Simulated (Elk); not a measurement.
## LiBr under changes of volume

One of the cells (21.228 Å³/atom); the others are scaled copies at fixed shape and fractional positions:

```xyz
2
Lattice="0.0000 2.7689 2.7689 2.7689 0.0000 2.7689 2.7689 2.7689 0.0000" Properties=species:S:1:pos:R:3 pbc="T T T"
Br    2.7689    2.7689    2.7689
Li    0.0000    0.0000    0.0000
```

* Program: Elk 11.2.3 (patched build)
* Functional: PBEsol
* Potentials or basis: APW+lo converged
* rgkmax: 10
* k mesh: 8 × 8 × 8
* Occupations: fermi-dirac, width 0.05 eV
* Spin: no spin polarisation

| volume (Å³/atom) | energy over the lowest point (meV/atom) | gap on the mesh (eV) |
| --- | --- | --- |
| 19.563 | 0.10 | 5.04 |
| 19.979 | 0.00 | 4.94 |
| 20.395 | 1.40 | 4.85 |
| 21.228 | 8.07 | 4.68 |
| 21.644 | 13.08 | 4.60 |
| 22.060 | ? | ? |

Problem. What does the run at 22.060 Å³/atom give?

Solution. Energy over the lowest point 19.04 meV/atom; gap on the mesh 4.53 eV.

Worked out: A Birch-Murnaghan fit of order 3 (a polynomial in V^(-2/3)) to the other rows has its minimum at 19.79 Å³/atom with B0 = V·E''(V) = 29 GPa and B' = 4.2. It gives 19.05 meV/atom at 22.060 Å³/atom, against the run's 19.04. A straight line through the other rows of the gap, of slope -4.33 eV per unit of ln V (its deformation potential), extrapolates to 4.51 eV, against the run's 4.53.

Energies are extrapolated to zero smearing.

Spin-orbit coupling on Br is left out.

Run times: 6 timed runs behind this (PBEsol equation of state; inputs of 2 atoms) needed 21 to 26 s of wall time each (median 23 s), on 4 threads of AMD EPYC 7R13 (Zen 3). Launch command: `OMP_NUM_THREADS=4 elk`. The hosts were shared with other jobs, which can slow a run.
